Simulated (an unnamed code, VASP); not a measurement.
## Al18Ga17N36 (V_Ga hop (3.1 A)) in two plane-wave programs

Aim: how closely do two programs agree when they are given the same cell, functional and k mesh? The unnamed-code run is a path of several images between two structures; VASP solves one of them, and the two are compared there.

Program: the unnamed code. Level of theory: plane waves, with VASP 6.6.1 beside it; PBEsol. Results are calculated unless marked as measured.

## Step 1: The starting structure

The cell holds 71 atoms: 18 Al, 17 Ga and 36 N. Cell: a = 9.440 Å, b = 9.440 Å, c = 10.193 Å, α = 90.0°, β = 90.0°, γ = 120.0°. It derives from AlGaN2 (AlGaN2 (P3m1)). Nearest the centre at fractional (0.722, 0.444, 0.749): Ga33 at 1.11 Å, N67 at 1.32 Å, N47 at 2.46 Å, N66 at 2.48 Å, N71 at 2.52 Å, N54 at 2.61 Å, Al15 at 2.72 Å, Al16 at 2.73 Å. The cell carries charge −3.

## Step 2: unnamed code: path of images, PBEsol

The unnamed code runs on its default PAW (the set named soft_2) files.

With cell and atoms fixed, the geometry can't cause a difference; cores, projectors, grids and the points listed under the comparison can.

The input, input.yaml:

```yaml
crystal:
  lattice:
    - [9.44005648, 0.0, 0.0]
    - [-4.72002824, 8.17532872, 0.0]
    - [0.0, 0.0, 10.19263602]
  atoms:
    - { symbol: Al, position: [0.00034688, -0.00033346, 0.50174625] }
    - { symbol: Ga, position: [0.2217819, 0.11156997, 0.24834646] }
    - { symbol: "N", position: [0.22214898, 0.10936897, 0.05767429] }
    - { symbol: "N", position: [-0.00038545, 0.00029233, 0.31447758] }
    - { symbol: Al, position: [0.00064193, -0.00068596, 0.99567592] }
    - { symbol: Ga, position: [0.22782528, 0.11913134, 0.75022226] }
    - { symbol: "N", position: [0.22219738, 0.11055436, 0.55571546] }
    - { symbol: "N", position: [0.00113896, -0.00129047, 0.81082675] }
    - { symbol: Al, position: [0.0003394, 0.33386166, 0.5017563] }
    - { symbol: Ga, position: [0.22168689, 0.44417042, 0.24835871] }
    - { symbol: "N", position: [0.22215349, 0.44542985, 0.05772405] }
    - { symbol: "N", position: [-0.00044321, 0.33298381, 0.3144845] }
    - { symbol: Al, position: [0.00075961, 0.33427388, 0.99576649] }
    - { symbol: Ga, position: [0.22760886, 0.44250064, 0.75024074] }
    - { symbol: "N", position: [0.22213465, 0.44460806, 0.55582923] }
    - { symbol: "N", position: [0.00118167, 0.33584184, 0.81082005] }
    - { symbol: Al, position: [-0.00139182, 0.66593757, 0.50116255] }
    - { symbol: Ga, position: [0.22193808, 0.77799128, 0.24861779] }
    - { symbol: "N", position: [0.22242654, 0.77754773, 0.0565469] }
    - { symbol: "N", position: [5.139e-05, 0.66691834, 0.31432557] }
    - { symbol: Al, position: [-0.00069051, 0.66611454, 0.99864704] }
    - { symbol: Ga, position: [0.22185875, 0.77801562, 0.74913465] }
    - { symbol: "N", position: [0.22230204, 0.77771216, 0.55599282] }
    - { symbol: "N", position: [0.00066827, 0.66696175, 0.81333638] }
    - { symbol: Al, position: [0.33405088, 0.0013776, 0.50119338] }
    - { symbol: Ga, position: [0.55596002, 0.11154128, 0.24837712] }
    - { symbol: "N", position: [0.55477413, 0.10923775, 0.05772769] }
    - { symbol: "N", position: [0.33302899, -0.00013828, 0.31437172] }
    - { symbol: Al, position: [0.33383445, 0.000655, 0.99864168] }
    - { symbol: Ga, position: [0.5577537, 0.11901362, 0.75030512] }
    - { symbol: "N", position: [0.55555195, 0.11036718, 0.5558736] }
    - { symbol: "N", position: [0.33285576, -0.00078597, 0.81333246] }
    - { symbol: Al, position: [0.33884623, 0.33619329, 0.5030633] }
    - { symbol: Ga, position: [0.55535868, 0.44459564, 0.25555087] }
    - { symbol: "N", position: [0.55590867, 0.44403144, 0.06263065] }
    - { symbol: "N", position: [0.32886074, 0.3314907, 0.3132709] }
    - { symbol: Al, position: [0.33648901, 0.33494401, 0.99563368] }
    - { symbol: "N", position: [0.55580215, 0.44429229, 0.53745021] }
    - { symbol: "N", position: [0.32027381, 0.32721093, 0.81924921] }
    - { symbol: Al, position: [0.33388123, 0.66613864, 0.50124893] }
    - { symbol: Ga, position: [0.55574295, 0.77829094, 0.24834653] }
    - { symbol: "N", position: [0.55451619, 0.7777965, 0.05770054] }
    - { symbol: "N", position: [0.33282332, 0.66709358, 0.31444514] }
    - { symbol: Al, position: [0.33365743, 0.66628281, 0.99856481] }
    - { symbol: Ga, position: [0.5573779, 0.77229891, 0.75024673] }
    - { symbol: "N", position: [0.55545253, 0.77790796, 0.55582177] }
    - { symbol: "N", position: [0.33243697, 0.66743994, 0.81322248] }
    - { symbol: Al, position: [0.66614958, -0.00031227, 0.50174872] }
    - { symbol: Ga, position: [0.88874101, 0.11120713, 0.24800707] }
    - { symbol: "N", position: [0.88916857, 0.11077199, 0.05535453] }
    - { symbol: "N", position: [0.66697796, 0.00043146, 0.31447193] }
    - { symbol: Al, position: [0.66565602, -0.00078456, 0.99577925] }
    - { symbol: Ga, position: [0.8888513, 0.11101195, 0.7511309] }
    - { symbol: "N", position: [0.88911672, 0.11090942, 0.55662373] }
    - { symbol: "N", position: [0.66397579, -0.00125986, 0.81082977] }
    - { symbol: Al, position: [0.66402882, 0.33599543, 0.50316249] }
    - { symbol: Ga, position: [0.88843608, 0.44395782, 0.24833883] }
    - { symbol: "N", position: [0.89074243, 0.44517895, 0.0576945] }
    - { symbol: "N", position: [0.66856865, 0.33143855, 0.31339297] }
    - { symbol: Al, position: [0.66531512, 0.33460929, 0.99558307] }
    - { symbol: Ga, position: [0.88090271, 0.4421091, 0.75029516] }
    - { symbol: "N", position: [0.88966143, 0.44445905, 0.5559026] }
    - { symbol: "N", position: [0.67242324, 0.32748286, 0.81892986] }
    - { symbol: Al, position: [0.66385488, 0.66121176, 0.50303877] }
    - { symbol: Ga, position: [0.88831574, 0.77812797, 0.24831101] }
    - { symbol: "N", position: [0.89059433, 0.77782345, 0.05763459] }
    - { symbol: "N", position: [0.66840701, 0.67108688, 0.3132232] }
    - { symbol: Al, position: [0.66498881, 0.66344547, 0.99559908] }
    - { symbol: Ga, position: [0.88078079, 0.77203976, 0.75022131] }
    - { symbol: "N", position: [0.8895034, 0.777844, 0.55568278] }
    - { symbol: "N", position: [0.67266904, 0.67958139, 0.81918791] }
total_charge: -3
basis:
  ecutwfc: 420
  xc_grid: 2
hamiltonian:
  xc: pbesol
kpoints:
  mp_grid: { grid: [1, 1, 1], shift: [0.25, 0.25, 0.25] }
scf:
  occupations: { method: fixed }
  max_iter: 150
output:
  forces: true
neb:
  images: 5
  f_tol: 0.04
  climbing: true
  initial_path: idpp
  max_iterations: 45
  order_check: false
  final_atoms:
    - { symbol: Al, position: [-0.00039415, -0.00033008, 0.50175695] }
    - { symbol: Ga, position: [0.22216418, 0.1112457, 0.24798144] }
    - { symbol: "N", position: [0.22261599, 0.11088283, 0.05536776] }
    - { symbol: "N", position: [0.00039034, 0.00044308, 0.31447342] }
    - { symbol: Al, position: [-0.00093429, -0.00068684, 0.99571474] }
    - { symbol: Ga, position: [0.22228905, 0.11117234, 0.75112609] }
    - { symbol: "N", position: [0.22260915, 0.11088934, 0.55662318] }
    - { symbol: "N", position: [-0.00257894, -0.00112174, 0.81077872] }
    - { symbol: Al, position: [-0.00250253, 0.33596234, 0.5030298] }
    - { symbol: Ga, position: [0.22191446, 0.44404202, 0.24830656] }
    - { symbol: "N", position: [0.22419402, 0.44528943, 0.05767261] }
    - { symbol: "N", position: [0.00199009, 0.33146635, 0.31324874] }
    - { symbol: Al, position: [-0.00129368, 0.33468676, 0.99562054] }
    - { symbol: Ga, position: [0.21422395, 0.4422297, 0.75025185] }
    - { symbol: "N", position: [0.22310149, 0.44442777, 0.55583391] }
    - { symbol: "N", position: [0.00583571, 0.32755211, 0.8189552] }
    - { symbol: Al, position: [-0.00272229, 0.66113745, 0.5030372] }
    - { symbol: Ga, position: [0.22174189, 0.77819623, 0.24828449] }
    - { symbol: "N", position: [0.22399371, 0.77791124, 0.05762123] }
    - { symbol: "N", position: [0.0018055, 0.67107579, 0.31318406] }
    - { symbol: Al, position: [-0.00161111, 0.66359273, 0.99559317] }
    - { symbol: Ga, position: [0.21413814, 0.77214981, 0.75019088] }
    - { symbol: "N", position: [0.22293524, 0.77778929, 0.55567193] }
    - { symbol: "N", position: [0.00604011, 0.67970583, 0.81915621] }
    - { symbol: Al, position: [0.33380378, -0.00037021, 0.50175442] }
    - { symbol: Ga, position: [0.55518565, 0.11160824, 0.24830727] }
    - { symbol: "N", position: [0.55558546, 0.10947084, 0.05764388] }
    - { symbol: "N", position: [0.33304589, 0.00032601, 0.31448285] }
    - { symbol: Al, position: [0.33402606, -0.00058481, 0.99564693] }
    - { symbol: Ga, position: [0.56118745, 0.1191964, 0.75018755] }
    - { symbol: "N", position: [0.55566325, 0.11051338, 0.55567168] }
    - { symbol: "N", position: [0.33452674, -0.00118516, 0.81081965] }
    - { symbol: Al, position: [0.33380068, 0.33385177, 0.50174793] }
    - { symbol: Ga, position: [0.55508559, 0.44420778, 0.24833175] }
    - { symbol: "N", position: [0.55560334, 0.44552685, 0.05769241] }
    - { symbol: "N", position: [0.33298453, 0.33301953, 0.31447337] }
    - { symbol: Al, position: [0.33416174, 0.33437668, 0.99570364] }
    - { symbol: "N", position: [0.55561415, 0.44459472, 0.55578075] }
    - { symbol: "N", position: [0.3345896, 0.33603379, 0.81076608] }
    - { symbol: Al, position: [0.33206927, 0.66593645, 0.50112487] }
    - { symbol: Ga, position: [0.55534605, 0.77804973, 0.24856609] }
    - { symbol: "N", position: [0.55583224, 0.77763799, 0.05649954] }
    - { symbol: "N", position: [0.33349864, 0.66699113, 0.31429732] }
    - { symbol: Al, position: [0.33268264, 0.66619763, 0.99857907] }
    - { symbol: Ga, position: [0.55525648, 0.77812874, 0.74905472] }
    - { symbol: "N", position: [0.55578462, 0.77769428, 0.55590011] }
    - { symbol: "N", position: [0.33408149, 0.66711843, 0.81327822] }
    - { symbol: Al, position: [0.66751744, 0.00137738, 0.50112208] }
    - { symbol: Ga, position: [0.8893789, 0.11152589, 0.24832636] }
    - { symbol: "N", position: [0.88819681, 0.10930242, 0.05767887] }
    - { symbol: "N", position: [0.66645906, -8.976e-05, 0.31431267] }
    - { symbol: Al, position: [0.66722168, 0.00074034, 0.99857723] }
    - { symbol: Ga, position: [0.89117504, 0.11917264, 0.75025841] }
    - { symbol: "N", position: [0.88904114, 0.11037516, 0.55582066] }
    - { symbol: "N", position: [0.6662643, -0.00067901, 0.81327072] }
    - { symbol: Al, position: [0.6723163, 0.33617675, 0.50307759] }
    - { symbol: Ga, position: [0.88874565, 0.44462912, 0.25545998] }
    - { symbol: "N", position: [0.88932004, 0.44412138, 0.06246605] }
    - { symbol: "N", position: [0.66231099, 0.33155157, 0.3132217] }
    - { symbol: Al, position: [0.66982015, 0.33503537, 0.99557932] }
    - { symbol: Ga, position: [0.56102787, 0.44266678, 0.75019921] }
    - { symbol: "N", position: [0.88927158, 0.44421141, 0.53752303] }
    - { symbol: "N", position: [0.65353824, 0.32727327, 0.81918222] }
    - { symbol: Al, position: [0.66733617, 0.66613542, 0.50117119] }
    - { symbol: Ga, position: [0.88915907, 0.7783372, 0.24833283] }
    - { symbol: "N", position: [0.88795091, 0.7778934, 0.05768523] }
    - { symbol: "N", position: [0.66622328, 0.66713778, 0.31438108] }
    - { symbol: Al, position: [0.6670533, 0.66639719, 0.99853607] }
    - { symbol: Ga, position: [0.8908028, 0.77243615, 0.75019542] }
    - { symbol: "N", position: [0.88892423, 0.77787585, 0.55577303] }
    - { symbol: "N", position: [0.66584197, 0.66761764, 0.81318528] }
```

Started as:

```bash
$ dft run input.yaml --threads 4 --pin off --max-ram 14131MiB --backend cpu --events-out ev --progress --plain --runs-dir out
```

Numbers of over 12 decimals in the logs are rounded to 6 here.

Output:

```text
Warning: neb: disabling space-group detection — the band's intermediate images generally break the endpoint symmetry, so the full k-mesh is solved, and no spatial operation symmetrises the density, except that a semilocal band can use its path's symmetry ahead of convergence
Engine: dft, aarch64-unknown-linux-gnu
Pseudopotentials: kind: paw
Pseudopotential: Al, paw, valence charge 3, recommended cutoff 420 eV (normal), Al.paw
Pseudopotential: Ga, paw, valence charge 13, recommended cutoff 420 eV (normal), Ga.paw
Pseudopotential: N, paw, valence charge 5, recommended cutoff 420 eV (normal), N.paw
Functional definition: PBEsol
  exchange = pbesol_x
  correlation = pbesol_c
parallel-image band execution: 4 concurrent image workers
NEB image 0
Crystal: 71 atoms, lattice volume = 786.622 Å³
Basis set: ecut = 420 eV, 15335 PW (Γ), exchange–correlation on 128×128×144 points (8 copies of the dense FFT grid, shifted against one another)
Bands: 300, of which v1, the nominal top of the filled ones, is band 229 counted from 1 (228 counted from 0)
Symmetry: 1 space group operations
k-points: 1
Non-local potential: Al, projectors of the file, l = 0: 2, l = 1: 2, l = 2: 1
Non-local potential: Ga, projectors of the file, l = 0: 2, l = 1: 2, l = 2: 3, l = 3: 1
Non-local potential: N, projectors of the file, l = 0: 2, l = 1: 2, l = 2: 1
PAW form: soft (Blöchl's): semilocal exchange-correlation on the pseudo side does not see the compensation charge
PAW frozen core: Al, regenerated for the run's functional, and the local potential with it (the file was generated under x = pbe(κ = 0.804, μ = 0.219515), c = pbe(β = 0.066725))
PAW frozen core: Ga, regenerated for the run's functional, and the local potential with it (the file was generated under x = pbe(κ = 0.804, μ = 0.219515), c = pbe(β = 0.066725))
PAW frozen core: N, regenerated for the run's functional, and the local potential with it (the file was generated under x = pbe(κ = 0.804, μ = 0.219515), c = pbe(β = 0.066725))
PAW one-centre angular grid: Al, 110 points (default); XC on 64 Gauss nodes
PAW one-centre angular grid: Ga, 590 points (default); XC on 64 Gauss nodes
PAW one-centre angular grid: N, 110 points (default); XC on 64 Gauss nodes
Initial density: superposition of atomic densities (neutral atoms scaled as one to the charged cell's electrons: chi_scale 0, normalization atom), corrected by the library's trained network
Initial wavefunctions: pseudopotential atomic-orbital guess
Functional: x = pbesol(κ = 0.804, μ = 0.123457), c = pbesol(β = 0.046)
SCF iter   1: F=—  HF=-86744.128658 eV  |F-HF|=—  |Δ(HF+E_count)|=         —  Δρ=3.02e-2  dr2=6.17e0  ethr=1.77e-3  ⟨swp⟩=5.0  Hψ=994  notcnv=0  defer=68
preconditioner: auto → Resta (q_TF=auto, 2.493 Å⁻¹)  ε∞=4.6  [insulator: Δε(μ)=3.616 eV  Ē_g=14.997 eV  n_scr=212 (ndim 8)  ℏωp=28.3 eV  f_vac=0.002  ε∞_Penn≈4.6]
SCF iter   2: F=—  HF=-86742.208818 eV  |F-HF|=—  |Δ(HF+E_count)|=    1.92e0  Δρ=7.88e-3  dr2=6.05e-1  ethr=1.35e-3  ⟨swp⟩=2.0  Hψ=505  notcnv=0  defer=68
SCF iter   3: F=—  HF=-86741.946862 eV  |F-HF|=—  |Δ(HF+E_count)|=   2.62e-1  Δρ=3.96e-3  dr2=1.83e-1  ethr=1.32e-4  ⟨swp⟩=2.0  Hψ=453  notcnv=0  defer=69
SCF iter   4: F=—  HF=-86741.898778 eV  |F-HF|=—  |Δ(HF+E_count)|=   4.81e-2  Δρ=1.35e-3  dr2=1.76e-2  ethr=4.00e-5  ⟨swp⟩=3.0  Hψ=459  notcnv=0  defer=69
SCF iter   5: F=—  HF=-86741.900387 eV  |F-HF|=—  |Δ(HF+E_count)|=   1.61e-3  Δρ=6.88e-4  dr2=3.30e-3  ethr=3.85e-6  ⟨swp⟩=2.0  Hψ=535  notcnv=0  defer=69
SCF iter   6: F=—  HF=-86741.900311 eV  |F-HF|=—  |Δ(HF+E_count)|=   7.64e-5  Δρ=1.62e-4  dr2=2.79e-4  ethr=7.20e-7  ⟨swp⟩=2.0  Hψ=460  notcnv=0  defer=69
SCF iter   7: F=—  HF=-86741.900322 eV  |F-HF|=—  |Δ(HF+E_count)|=   1.13e-5  Δρ=1.03e-4  dr2=8.53e-5  ethr=6.10e-8  ⟨swp⟩=2.0  Hψ=457  notcnv=0  defer=67
SCF iter   8: F=—  HF=-86741.900144 eV  |F-HF|=—  |Δ(HF+E_count)|=   1.78e-4  Δρ=2.16e-5  dr2=6.33e-6  ethr=1.86e-8  ⟨swp⟩=2.0  Hψ=434  notcnv=0  defer=67
SCF iter   9: F=—  HF=-86741.900146 eV  |F-HF|=—  |Δ(HF+E_count)|=   2.29e-6  Δρ=1.40e-5  dr2=1.67e-6  ethr=1.38e-9  ⟨swp⟩=3.0  Hψ=458  notcnv=0  defer=67
SCF iter  10: F=—  HF=-86741.900146 eV  |F-HF|=—  |Δ(HF+E_count)|=   1.83e-7  Δρ=3.68e-6  dr2=1.45e-7  ethr=3.65e-10  ⟨swp⟩=2.0  Hψ=456  notcnv=0  defer=67
SCF iter  11: F=-86741.900146 eV  HF=-86741.900146 eV  |F-HF|=1.22e-8  |Δ(HF+E_count)|=   8.66e-8  Δρ=1.87e-6  dr2=3.10e-8  ethr=2.18e-11  ⟨swp⟩=4.0  Hψ=920  notcnv=0
SCF 1 converged in 11 iterations: F = -86741.900146 eV  dr2 = 3.10e-8
  greatest PAW one-centre occupation: 0.996 electrons in one spin orbital (limit 2), on the Ga atom at site 68 (counted from 0), in its partial waves of l = 2
NSCF: frozen V_eff on 1 k-points
NEB image 6
[...]
this run last wrote the band of iteration 7 to <dir>
--- NEB band (7 images, 7 band iterations, 301 SCF iterations) ---
  forward barrier  = 2.068840 eV
  backward barrier = 2.068882 eV
  climbing image's point = of an order that was not read
  energies are F+E_penalty+E_count in eV, relative to image 0
  image     s (Å)  Δ vs image 0  max|band force component| (eV/Å)
      0    0.0000      0.000000                                 —
      1    0.6043      0.585971                          5.575e-3
      2    1.2087      1.680381                          2.173e-2
  *   3    1.8132      2.068840                          3.386e-2
      4    2.4247      1.686117                          1.789e-2
      5    3.0363      0.604784                          7.414e-3
      6    3.6478     -0.000042                                 —
  climbing-image geometry (image 3):
  cell:  # Å, volume = 786.6224 Å³
    - [9.44005648, 0.0, 0.0]
    - [-4.72002824, 8.17532872, 0.0]
    - [0.0, 0.0, 10.19263602]
  atoms:
    - { symbol: Al, position: [0.00452901, 0.0084296, 0.500526] }
    - { symbol: Ga, position: [0.225597, 0.115186, 0.250194] }
    - { symbol: N, position: [0.225284, 0.111597, 0.058650] }
    - { symbol: N, position: [0.00201717, 0.0041395, 0.313716] }
    - { symbol: Al, position: [0.00289808, 0.00516275, 0.999561] }
    - { symbol: Ga, position: [0.235396, 0.124723, 0.752869] }
    - { symbol: N, position: [0.225975, 0.113404, 0.557553] }
    - { symbol: N, position: [0.00857953, 0.016522, 0.815382] }
    - { symbol: Al, position: [-0.00411894, 0.340112, 0.511633] }
    - { symbol: Ga, position: [0.221049, 0.442599, 0.251841] }
    - { symbol: N, position: [0.221807, 0.442824, 0.060521] }
    - { symbol: N, position: [-0.000620075, 0.335389, 0.319907] }
    - { symbol: Al, position: [-0.00142351, 0.335268, 0.993121] }
    - { symbol: Ga, position: [0.218023, 0.436987, 0.754120] }
    - { symbol: N, position: [0.222840, 0.445005, 0.557621] }
    - { symbol: N, position: [0.00165585, 0.337088, 0.814962] }
    - { symbol: Al, position: [-0.00376341, 0.665712, 0.500799] }
    - { symbol: Ga, position: [0.219368, 0.775778, 0.246666] }
    - { symbol: N, position: [0.217981, 0.772981, 0.054209] }
    - { symbol: N, position: [-0.000910901, 0.668847, 0.313319] }
    - { symbol: Al, position: [-0.0067773, 0.661425, 0.992950] }
    - { symbol: Ga, position: [0.206027, 0.762105, 0.748814] }
    - { symbol: N, position: [0.219460, 0.774274, 0.555498] }
    - { symbol: N, position: [-0.017473, 0.665157, 0.808617] }
    - { symbol: Al, position: [0.331131, -0.0025466, 0.501972] }
    - { symbol: Ga, position: [0.552311, 0.104988, 0.248062] }
    - { symbol: N, position: [0.551004, 0.101143, 0.058527] }
    - { symbol: N, position: [0.330687, -0.00281796, 0.314791] }
    - { symbol: Al, position: [0.330807, -0.00368954, 0.996497] }
    - { symbol: Ga, position: [0.551436, 0.102698, 0.749108] }
    - { symbol: N, position: [0.553449, 0.106094, 0.554552] }
    - { symbol: N, position: [0.324415, -0.011980, 0.811378] }
    - { symbol: Al, position: [0.344801, 0.340463, 0.511717] }
    - { symbol: Ga, position: [0.555741, 0.445163, 0.250091] }
    - { symbol: N, position: [0.557212, 0.444072, 0.060100] }
    - { symbol: N, position: [0.335520, 0.335478, 0.319956] }
    - { symbol: Al, position: [0.337352, 0.335634, 0.993013] }
    - { symbol: N, position: [0.570833, 0.448508, 0.552657] }
    - { symbol: N, position: [0.334443, 0.337285, 0.814976] }
    - { symbol: Al, position: [0.332422, 0.664830, 0.501163] }
    - { symbol: Ga, position: [0.555788, 0.775909, 0.246707] }
    - { symbol: N, position: [0.555426, 0.773053, 0.054300] }
    - { symbol: N, position: [0.333576, 0.667848, 0.313697] }
    - { symbol: Al, position: [0.331268, 0.662589, 0.998414] }
    - { symbol: Ga, position: [0.555148, 0.761830, 0.748917] }
    - { symbol: N, position: [0.555276, 0.774353, 0.555584] }
    - { symbol: N, position: [0.331919, 0.664846, 0.813388] }
    - { symbol: Al, position: [0.666698, -0.00252651, 0.502034] }
    - { symbol: Ga, position: [0.889255, 0.115025, 0.250248] }
[...]
- { symbol: Al, position: [0.665828, -0.00378831, 0.996500] }
    - { symbol: Ga, position: [0.889539, 0.124255, 0.752992] }
[...]
- { symbol: Al, position: [0.664492, 0.328827, 0.493250] }
    - { symbol: Ga, position: [0.888745, 0.444950, 0.249910] }
    - { symbol: N, position: [0.887478, 0.443693, 0.059792] }
    - { symbol: N, position: [0.663377, 0.327422, 0.307843] }
    - { symbol: Al, position: [0.663307, 0.326763, 1.001328] }
    - { symbol: Ga, position: [0.745369, 0.488683, 0.729934] }
    - { symbol: N, position: [0.878418, 0.447968, 0.552950] }
    - { symbol: N, position: [0.649689, 0.304404, 0.826947] }
    - { symbol: Al, position: [0.669683, 0.665999, 0.500965] }
    - { symbol: Ga, position: [0.890322, 0.781350, 0.247016] }
    - { symbol: N, position: [0.890459, 0.780191, 0.056115] }
    - { symbol: N, position: [0.669149, 0.669102, 0.313489] }
    - { symbol: Al, position: [0.668092, 0.661564, 0.992849] }
    - { symbol: Ga, position: [0.901863, 0.804924, 0.749497] }
    - { symbol: N, position: [0.893890, 0.786778, 0.554896] }
    - { symbol: N, position: [0.681598, 0.665450, 0.808776] }
```

Run time: 12 min. Hardware: 4 threads of Arm Neoverse V2, shared host; peak memory 4.9 GiB.

(Continued in part 2 of 3.)

[Lines on the potential files, build, host, timing and source positions are cut from VASP's logs without a mark.]

[Logs are printed without paths, hosts, clocks, repeated set-up lines and the standing remarks that a program may print on its own settings, such as how far it seeks lower states.]

[Hosts, paths, dates, database ids (printed as entryN), source tags and the programs' standing remarks are cut or masked in the printed files.]

[VASP runs that did not converge can be left out without a line of their own.]
